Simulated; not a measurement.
Space group R-3m:H (No. 166). a = 2.821 Å, b = 2.821 Å, c = 15.960 Å, α = 90.00°, β = 90.00°, γ = 120.00°
```
atom  site  symmetry       x       y       z
  Ni    3a       -3m  0.0000  0.0000  0.0000
   O    6c        3m  0.0000  0.0000  0.7257
```

Equation of state of this NiO2 structure (not necessarily the ground state), with shape and atoms relaxed at each volume where symmetry leaves them free. All numbers below come from an electronic-structure code, DFT PBE, scalar-relativistic, plane waves, PAW.

Cutoff 420 eV; k points 12×12×12 on the computed 3-atom cell (Γ-centred); Gaussian smearing, width 0.02 eV; no spin polarisation.

```tsv
V (Å³/atom)	E − E(largest V) (meV/atom)	P (GPa)	gap on mesh (eV)
10.757	3.73	1.29	1.01
11.124	1.54	0.71	1.05
11.491	0.36	0.39	1.09
11.857	-0.22	0.18	1.12
12.224	-0.43	0.01	1.15
12.591	-0.41	-0.07	1.17
12.958	-0.26	-0.11	1.20
13.447	0.00	-0.17	1.22
```

Problem. Fit a third-order Birch–Murnaghan equation, E = E0 + (9V0B0/16)·[(x − 1)³B0' + (x − 1)²(6 − 4x)] with x = (V0/V)^(2/3), to E(V).

Solution. V0 = 12.31 Å³/atom, B0 = 3 GPa, B0' = 21.1. B0' is unusual or poorly fixed by this range.

The cell holds layers, chains or molecules and no dispersion correction was added, so their binding is poorly described.

It was relaxed from a cell as deposited in COD.

Run time: one of the runs behind this, the PBE cell relaxation (3 atoms in its input), took 2 min of wall time on one thread of Arm Neoverse V2, with a peak memory of 0.39 GiB. The command was `dft run input.yaml --threads 1 --pin off --max-ram 2560MiB --backend cpu --events-out ev --progress --plain --runs-dir out`. The host was shared with other jobs. The program was a development build.
